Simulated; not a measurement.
**Structure relaxation of Mg₃As₂**

These are results of an electronic-structure code, DFT PBE, scalar-relativistic, plane waves, PAW, not measurements. Cutoff 420 eV, Γ-centred k mesh, Gaussian smearing, no spin polarisation in the final step.

A relaxed cell is given with its space group left out.

```xyz
40
Lattice="-6.2317 6.2317 6.2317 6.2317 -6.2317 6.2317 6.2317 6.2317 -6.2317" Properties=species:S:1:pos:R:3 pbc="T T T"
Mg    1.8051   -1.5062    7.6537
Mg    4.4266   -1.5062    4.8098
Mg    1.8051    1.5062   -1.4219
Mg    1.5062    1.4219    4.4266
Mg    1.4219    4.4266    1.5062
Mg    7.6537    1.8051   -1.5062
Mg   -1.5062    4.8098    4.4266
Mg   -1.4219    1.8051    1.5062
Mg   -1.5062    7.6537    1.8051
Mg    4.8098    4.4266   -1.5062
Mg    1.5062   -1.4219    1.8051
Mg    4.4266    1.5062    1.4219
Mg    4.4266    7.7380   -1.4219
Mg    1.8051    7.7380    1.4219
Mg    4.4266    4.7255    7.6537
Mg    4.7255    4.8098    1.8051
Mg    1.8051    4.7255    4.8098
Mg    4.7255    7.6537    4.4266
Mg    1.4219    1.8051    7.7380
Mg    7.7380   -1.4219    4.4266
Mg    7.6537    4.4266    4.7255
Mg    7.7380    1.4219    1.8051
Mg   -1.4219    4.4266    7.7380
Mg    4.8098    1.8051    4.7255
As    0.0000    3.1159    5.9587
As    0.2731    0.0000    9.3476
As    9.3476    0.2731    0.0000
As    5.9587    0.0000    3.1159
As    3.1159    5.9587    0.0000
As    0.0000    9.3476    0.2731
As    6.2317    3.1159    0.2731
As    5.9587    6.2317   -3.1159
As   -3.1159    5.9587    6.2317
As    0.2731    6.2317    3.1159
As    3.1159    0.2731    6.2317
As    6.2317   -3.1159    5.9587
As   -3.1159    3.1159    3.1159
As    3.1159    3.1159   -3.1159
As    3.1159   -3.1159    3.1159
As    3.1159    3.1159    3.1159
```

The zero of energy is the elements' standard structures at the same level; no fitted shifts are applied.

**Question.** What space group does it have?

**Answer.** Ia-3 (No. 206). Conventional cell: a = 12.463 Å. Around Mg lie 4 As at 2.63–2.74 Å; As on Wyckoff site d (12 atoms of the primitive cell) has 6 Mg at 2.63–2.74 Å; As on Wyckoff site b (4 atoms of the primitive cell) has 6 Mg at 2.68 Å.

**Question.** How far does it lie from the elements in energy?

**Answer.** -0.633 eV/atom.

**Question.** Is it a metal?

**Answer.** No, the gap on the 4×4×4 mesh is 1.42 eV.

The final run used a 4×4×4 mesh on its 40-atom cell and 0.02 eV smearing.

Cost: 2 runs of about 32 core-minutes in all, on Arm Neoverse N1 (shared hosts).